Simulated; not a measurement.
## Computed properties of SnAs

```
Sn As
1.0
     0.00000    2.87687    2.87687
     2.87687    0.00000    2.87687
     2.87687    2.87687    0.00000
Sn As
1 1
Direct
  0.50000 0.50000 0.50000
  0.00000 0.00000 0.00000
```

Atoms are numbered in the order listed.

Structure from Materials Project entry mp-2182 (possibly hypothetical), not relaxed further.

No spin–orbit coupling, which matters for the heavy atoms here.

Methods: DFT, PBE, all-electron LAPW, scalar-relativistic; DFT, PBE, PAW with the program's default frozen-core files, scalar-relativistic.

For LAPW: a Γ-centred 11×11×11 k mesh, Fermi–Dirac smearing of 0.03 eV, basis error target 1 meV/atom, no spin polarisation. PAW takes a cutoff of 420 eV at this cell. The runs share mesh, smearing and spin set-up. Values come from LAPW unless marked.

```yaml
Band_gap: "none: with an odd electron count and no spin polarisation the bands can't all be full, a metal in this set-up (spin order or a larger cell could open a gap)"
Density_of_states_at_the_Fermi_level_0.2_eV_bin: 0.82 states/eV per cell
Volume_per_atom: 23.81 Å³
```

(1) Pressure at this cell: what does the calculation give?

(2) Give the computed value. Bader charges (from the PAW run).

(3) Löwdin charges (with 0.05 e of the cell spilling out of the atomic basis, so their sizes and signs hang on that basis): what does the calculation give?

Answers

(1) 1.75 GPa.

(2) Sn1 +0.68, As2 -0.68 e.

(3) Sn1 0.29, As2 -0.24 e.

Time and hardware: of two timed runs behind this (inputs of 2 atoms), the shorter needed 23 s of wall time and the longer 38 s, on one thread (processor not recorded). The program was a development build.
